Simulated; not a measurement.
**SiO₂ — field gradients at the nuclei**

The cell is a Materials Project structure (computed, not necessarily an observed phase) whose atoms were relaxed with PBE, the cell held.

Space group P2_1 (No. 4); a = 4.9308, b = 8.1797, c = 5.0051 Å, β = 118.37°.

| site | Wyckoff | site symmetry | x | y | z |
| --- | --- | --- | --- | --- | --- |
| Si1 | 2a | 1 | 0.5735 | 0.9380 | 0.3444 |
| Si2 | 2a | 1 | 0.7540 | 0.5634 | 0.3104 |
| O5 | 2a | 1 | 0.4470 | 0.9437 | 0.5909 |
| O6 | 2a | 1 | 0.6493 | 0.7507 | 0.3047 |
| O7 | 2a | 1 | 0.1199 | 0.5503 | 0.5465 |
| O8 | 2a | 1 | 0.6964 | 0.5089 | 0.9753 |

One atom of each set is listed.

Level of theory: DFT, PBE, plane waves and PAW (field gradients read without the response of the frozen cores, which leaves them typically 4 to 6 % off), scalar-relativistic, 420 eV cutoff, Γ-centred 5×3×5 k-points, Fermi–Dirac smearing 0.02 eV.

Conventions: |V_zz| ≥ |V_yy| ≥ |V_xx|, η = (V_xx − V_yy)/V_zz, C_Q = eQV_zz/h.

O-17: I = 5/2, Q = -25.58 mb. Quadrupole moments are those of Pyykkö's year-2017 table.

**Question.** Give the quadrupolar parameters of the distinct sites.

**Answer.** 

```csv
site,atoms,first shell,V_zz (10²¹ V/m²),η,C_Q (MHz)
Si1,2,4 O at 1.61–1.63 Å,0.40,0.61,–
Si2,2,4 O at 1.61–1.63 Å,0.36,0.32,–
O5,2,"2 Si at 1.63 Å, angle 139°",9.51,0.26,-5.88
O6,2,"2 Si at 1.61 Å, angle 173°",10.82,0.04,-6.69
O7,2,"2 Si at 1.62–1.63 Å, angle 145°",9.87,0.19,-6.11
O8,2,"2 Si at 1.62–1.63 Å, angle 141°",9.58,0.25,-5.92
```

At O5, O7 and O8 V_zz runs parallel to the line that joins its two neighbours (within 1°) in each case. At O6 V_zz points along the line of its two bonds (within 1°).

Si has no stable isotope with a ground-state quadrupole moment in the table, so no C_Q is given.

The relaxation (5 steps) took 44 s of wall time (44 s of CPU time) and 0.54 GiB at its peak, on 1 thread of Intel Xeon Platinum 8488C (Sapphire Rapids) (x86_64; 16 cores open to the job, memory cap 3.0 GiB, no GPU), a shared host with a load of 0.2 a core.
